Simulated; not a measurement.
**SiRu: further runs on the relaxed cell**

The task, for SiRu: see whether it has a gap, which orbitals make up the states near it and how charge is shared and fit an equation of state.

Method: DFT r2SCAN, scalar-relativistic, plane waves, PAW.

1 further run of the same task is left out (set aside as unsound or not needed).

## (1) The structure to begin with

The structure is cubic, space group Pm-3m (No. 221). Conventional cell: a = 2.913 Å, b = 2.913 Å, c = 2.913 Å, α = 90.00°, β = 90.00°, γ = 90.00°. Si (site symmetry m-3m) is surrounded by 8 Ru at 2.52 Å. Ru (site symmetry m-3m) is surrounded by 8 Si at 2.52 Å.

Coordinates:

```cif
data_structure
_symmetry_space_group_name_H-M 'P 1'
_symmetry_Int_Tables_number 1
_cell_length_a 2.9130
_cell_length_b 2.9130
_cell_length_c 2.9130
_cell_angle_alpha 90.000
_cell_angle_beta 90.000
_cell_angle_gamma 90.000
_cell_volume 24.72
loop_
_atom_site_label
_atom_site_type_symbol
_atom_site_fract_x
_atom_site_fract_y
_atom_site_fract_z
_atom_site_occupancy
Si1 Si 0.50000 0.50000 0.50000 1
Ru1 Ru 0.00000 0.00000 0.00000 1
```

It goes back to an entry of the Materials Project, which need not be the stable form.

This cell was relaxed beforehand with the same method: volume 12.36 Å³/atom, gap on the mesh none (metal).

## (2) Static run: bands, density of states and charges

Contents of input.yaml:

```yaml
crystal:
  lattice:
    - [2.9130404783, 0.0, 0.0]
    - [0.0, 2.9130404783, 0.0]
    - [0.0, 0.0, 2.9130404783]
  atoms:
    - { symbol: Si, position: [0.5, 0.5, 0.5] }
    - { symbol: Ru, position: [0.0, 0.0, 0.0] }
basis:
  ecutwfc: 500
kpoints:
  mp_grid: { grid: [14, 14, 14] }
  band_path:
    path:
      - [[0.0, 0.0, 0.0], [0.0, 0.5, 0.0], [0.5, 0.5, 0.0], [0.0, 0.0, 0.0], [0.5, 0.5, 0.5], [0.0, 0.5, 0.0]]
      - [[0.5, 0.5, 0.5], [0.5, 0.5, 0.0]]
    npoints: 14
hamiltonian:
  xc: r2scan
scf:
  occupations: { method: gaussian, width: 0.1 }
  n_extra_bands: 6
output:
  forces: true
  stress: true
  eigenvalues: true
  populations: true
  dos: { projected: true, de: 0.02, nscf_kmesh: { grid: [21, 21, 21] } }
  bader: true
  write_density: true
  write_potential: true
  elf: true
  volumetric_format: npy
```

Run with:

```
$ dft run input.yaml --threads 1 --pin off --max-ram 2560MiB --backend cpu --events-out ev --progress --plain --runs-dir out
```

What it wrote:

```text
Warning: RAYON_NUM_THREADS=1 ignored (pool sized by the plan → 1); use --threads N
scf.n_extra_bands = 6 over 10 filled bands (N_el = 20.0): the run solves 16 bands
Engine: dft, x86_64-unknown-linux-gnu
Pseudopotentials: kind: paw
Pseudopotential: Si, paw, valence charge 4, recommended cutoff 500 eV (meta_gga), Si.paw
Pseudopotential: Ru, paw, valence charge 16, recommended cutoff 500 eV (meta_gga), Ru.paw
Functional definition: r2SCAN
  parameter k0 = 0.174
  parameter k1 = 0.065
  parameter a1 = 4.9479
  exchange = r2scan_x(k0 = k0, k1 = k1, a1 = a1)
  correlation = r2scan_c
Crystal: 2 atoms, lattice volume = 24.719 Å³
Basis set: ecut = 500 eV, 619 PW (Γ), exchange–correlation on 96×96×96 points (64 copies of the dense FFT grid, shifted against one another)
Bands: 16, of which v1, the nominal top of the filled ones, is band 10 counted from 1 (9 counted from 0)
Symmetry: 48 space group operations
Space group: Pm-3m (ITA 221), of the structure as read, at distance tolerance 2.9e-5 Å
k-points: 120 of 2744
Non-local potential: Si, projectors of the file, l = 0: 2, l = 1: 2, l = 2: 2
Non-local potential: Ru, projectors of the file, l = 0: 3, l = 1: 2, l = 2: 2, l = 3: 1
PAW form: soft (Blöchl's): semilocal exchange-correlation on the pseudo side does not see the compensation charge
PAW frozen core: Si, regenerated for the run's functional (the file was generated under x = pbe(κ = 0.804, μ = 0.2195149727645171), c = pbe(β = 0.06672455060314922))
PAW frozen core: Ru, regenerated for the run's functional (the file was generated under x = pbe(κ = 0.804, μ = 0.2195149727645171), c = pbe(β = 0.06672455060314922))
PAW one-centre angular grid: Si, 302 points (default); XC on 160 Gauss nodes
PAW one-centre angular grid: Ru, 590 points (default); XC on 160 Gauss nodes
Initial density: superposition of atomic densities (neutral atoms: chi_scale 0, normalization atom), corrected by the library's trained network
Initial wavefunctions: pseudopotential atomic-orbital guess
Functional: x = r2scan, c = r2scan; τ floored in thin density (d = 2e-4 eV/Å³)
SCF iter   1: F=—  HF=-6531.057013 eV  |F-HF|=—  |Δ(HF+E_count)|=         —  Δρ=9.04e-3  dr2=1.15e-2  dr2_τ=2.50e-2  ethr=1.77e-3  ⟨swp⟩=5.1  Hψ=10828  notcnv=0  defer=1
preconditioner: auto → none  [metal: Δε(μ)=0.093 eV  Ē_g=11.861 eV  σ=0.100 eV  W_gap=0.44  n_scr=6 (ndim 8)  ℏωp=25.9 eV  f_vac=0.000  D(μ)=0.24/eV (n_scr^D=0)  sad-step TF]
SCF iter   2: F=—  HF=-6531.073154 eV  |F-HF|=—  |Δ(HF+E_count)|=   1.61e-2  Δρ=5.66e-3  dr2=5.52e-3  dr2_τ=8.08e-5  ethr=5.74e-5  ⟨swp⟩=2.0  Hψ=4385  notcnv=0  defer=96
SCF iter   3: F=—  HF=-6531.072799 eV  |F-HF|=—  |Δ(HF+E_count)|=   3.55e-4  Δρ=2.89e-3  dr2=3.08e-3  dr2_τ=2.22e-4  ethr=2.76e-5  ⟨swp⟩=2.1  Hψ=2515  notcnv=0  defer=96
SCF iter   4: F=—  HF=-6531.072197 eV  |F-HF|=—  |Δ(HF+E_count)|=   6.02e-4  Δρ=1.23e-3  dr2=3.68e-4  dr2_τ=4.39e-5  ethr=1.54e-5  ⟨swp⟩=2.5  Hψ=2606  notcnv=0  defer=96
SCF iter   5: F=—  HF=-6531.072133 eV  |F-HF|=—  |Δ(HF+E_count)|=   6.43e-5  Δρ=2.35e-4  dr2=1.53e-5  dr2_τ=3.20e-7  ethr=1.84e-6  ⟨swp⟩=2.4  Hψ=2632  notcnv=0  defer=96
SCF iter   6: F=—  HF=-6531.072131 eV  |F-HF|=—  |Δ(HF+E_count)|=   1.31e-6  Δρ=2.61e-5  dr2=1.24e-7  dr2_τ=1.34e-8  ethr=7.65e-8  ⟨swp⟩=2.4  Hψ=2459  notcnv=0  defer=96
SCF iter   7: F=-6531.072131 eV  HF=-6531.072131 eV  |F-HF|=2.58e-10  |Δ(HF+E_count)|=   8.51e-8  Δρ=3.17e-6  dr2=1.64e-9  dr2_τ=2.68e-10  ethr=5.00e-10  ⟨swp⟩=11.4  Hψ=12134  notcnv=0
SCF 1 converged in 7 iterations: F = -6531.072131 eV  dr2 = 1.64e-9
NSCF: frozen V_eff on 86 k-points
NSCF: frozen V_eff on 286 k-points
SCF converged after 7 iterations
Free energy (F): -6531.072131 eV
Harris-Foulkes:  -6531.072131 eV  (|F-HF|=2.58e-10)
Internal energy: -6531.070893 eV  (E = F + TS)
E sigma→0 (E₀):  -6531.071512 eV
Entropy (-TS):   -0.001238 eV (-0.619 meV/atom)
Fermi energy:    19.800209 eV
--- Per-component energies (eV) ---
  E_band       = -81.939297
  E_kinetic    = 563.227801
  E_local      = -1643.990996  (includes V_loc(G=0)·N_el)
  E_nonlocal   = 366.884552
  E_hartree    = 582.357215
  E_xc         = -239.019319
  E_vxc        = -322.336260  (∫ρ·V_xc dr)
  E_paw        = -3999.008259  (= ΣΔE_a)
  E_vpaw       = -231.889608  (= ΣTr[D̂ρ^β])
  E_aug_tail   = 0.000105  (compensation charges beyond the density's cutoff)
  E_vtau       = 21.451918  (kinetic-family band-sum trace: ∫τ·v_τ [+ j·A + Jᵃ·Aᵃ] dr)
  E_ewald      = -2161.134603
  E_core_change = -0.387389  (= ΣΔE_core)
  E_smearing   = -0.001238  (= −TS)
  E_closure    = 0.000000  (closes the sum)
  Σ components = -6531.072131   (vs F -6531.072131, Δ=0.00e0)
--- Forces (eV/Å), atoms counted from 1 ---
  atom   1  Si     0.00000000    -0.00000000     0.00000000
  atom   2  Ru    -0.00000000     0.00000000     0.00000000
  max |Σ_I F_I| component: 4.60e-31 eV/Å
--- Stress (GPa, compression-positive) ---
       -0.002647      -0.000000       0.000000
       -0.000000      -0.002647       0.000000
        0.000000      -0.000000      -0.002647
  P = ⅓ Tr σ = -0.0026 GPa (-0.026 kbar)
--- Band table (eV; the first three rows and the last of 120) ---
  k-point 0: bands = ["-55.4515", "-24.5981", "-24.5981", "-24.5981", "5.7102", "14.2871", "14.2871", "18.6564", "18.6564", "18.6564", "22.5015", "22.5015", "22.5015", "29.4657", "29.4657", "32.3727"]
  k-point 1: bands = ["-55.4502", "-24.6138", "-24.5967", "-24.5967", "5.8161", "14.2928", "14.3320", "18.4330", "18.4330", "18.6731", "22.1186", "22.8010", "22.8010", "29.1976", "29.7881", "32.7114"]
  k-point 2: bands = ["-55.4467", "-24.6576", "-24.5928", "-24.5928", "6.1296", "14.2552", "14.4617", "17.9218", "17.9218", "18.7204", "21.3160", "23.5436", "23.5436", "28.5016", "30.3326", "33.8319"]
  k-point 119: bands = ["-55.3768", "-24.8258", "-24.8258", "-24.8258", "12.0600", "12.0600", "12.0600", "16.5988", "20.5749", "20.5749", "22.5628", "22.5628", "22.5628", "26.4109", "26.4109", "26.4109"]
--- Löwdin populations: 2 sites ---
  site symbol       q [e]
     0     Si      3.7621
     1     Ru     16.0503
  spilling = 0.009380 (of n_electrons = 20.000000)
--- Bader charges: 2 sites ---
  site symbol  charge [e]  shift [e]
     0     Si      0.7762     0.0031
     1     Ru     -0.7762     0.0031
  estimated error of the sums over rays = 5.5e-4 e
```

It took 38 s on 1 thread of Intel Xeon Platinum 8259CL at 2.50GHz (Skylake/Cascade Lake), shared host; peak memory 0.54 GiB.

Site by site:

```
atom  Löwdin electrons  Bader charge (e)  Bader volume (Å³)
 Si1              3.76             +0.78                9.6
 Ru2             16.05             -0.78               15.1
```

The Löwdin counts miss 0.19 of the 20 electrons, which the atomic orbitals do not span, so they are no charges.

bands.tsv at the labelled points (eV, zero at the Fermi level; the bands nearest the Fermi level):

```tsv
point	band 7	band 8	band 9	band 10	band 11	band 12	band 13	band 14
Γ	-5.51	-1.14	-1.14	-1.14	2.70	2.70	2.70	9.67
X	-4.43	-3.70	-3.70	-0.79	1.19	5.42	9.38	9.38
M	-4.73	-4.73	-2.82	-2.82	0.66	3.51	4.62	6.30
Γ	-5.51	-1.14	-1.14	-1.14	2.70	2.70	2.70	9.67
R	-7.74	-3.20	0.78	0.78	2.76	2.76	2.76	6.61
X	-4.43	-3.70	-3.70	-0.79	1.19	5.42	9.38	9.38
R	-7.74	-3.20	0.78	0.78	2.76	2.76	2.76	6.61
M	-4.73	-4.73	-2.82	-2.82	0.66	3.51	4.62	6.30
```

Counts of states by energy window (eV from the Fermi level), total and by projection:

```csv
from,to,total,Si 3s,Si 3p,Ru 4d
-8,-7,0.56,0.03,0.26,0.23
-7,-6,1.33,0.04,0.58,0.63
-6,-5,1.34,0.01,0.42,0.86
-5,-4,0.80,0.00,0.22,0.55
-4,-3,2.00,0.01,0.21,1.70
-3,-2,2.24,0.03,0.23,1.88
-2,-1,1.29,0.04,0.13,1.06
-1,0,0.33,0.04,0.06,0.19
0,1,0.78,0.08,0.16,0.50
1,2,1.28,0.11,0.38,0.72
2,3,0.52,0.11,0.20,0.16
3,4,0.87,0.27,0.27,0.23
4,5,0.82,0.11,0.31,0.18
5,6,1.05,0.04,0.42,0.17
```

A further 10 or so states lie below the table's range.

Density in a lattice plane of the grid's cell (edges 2.91 and 2.91 Å, at 0.000 of the third edge), which holds Ru.

Ten even steps from '0' (0.26 e/Å³) to '9' (10.03 e/Å³):
```
998753210000000001235789
887653100000000000135678
766532100000000000123566
443321000000000000012334
222110000000000000001122
110000000000000000000001
000000000000000000000000
000000000000000000000000
000000000000000000000000
000000000000000000000000
000000000000000000000000
000000000000000000000000
000000000000000000000000
110000000000000000000001
222110000000000000001122
443321000000000000012334
766532100000000000123566
887653100000000000135678
998753210000000001235789
999864210000000001246899
```
Columns run along the first of these edges and rows up along the second, over one cell in 24 and 20 even steps from the bottom left corner. Atoms in the plane (fractional): Ru at (0.00, 0.00).

ELF in the same plane.

Ten even steps from '0' (0.13) to '9' (0.66):
```
246898641113331114689864
678998631123332113689987
899997531123332113579999
999876321223332212367899
666543221233333212234566
333322222233333222222333
111111222333333322211111
111122233333333333222111
223333333333333333333332
333333334333333343333333
223333333333333333333332
111122233333333333222111
111111222333333322211111
333322222233333222222333
666543221233333212234566
999876321223332212367899
899997531123332113579999
678998631123332113689987
246898641113331114689864
024888641113331114688842
```
Columns run along the first of these edges and rows up along the second, over one cell in 24 and 20 even steps from the bottom left corner. Atoms in the plane (fractional): Ru at (0.00, 0.00).

Both are smooth fields of the valence electrons: close to the nuclei they are not physical.

Outside the cores ELF peaks at 0.64 on the Si–Ru line, 0.8 Å from Si.

(Part 1 of 2 ends here.)
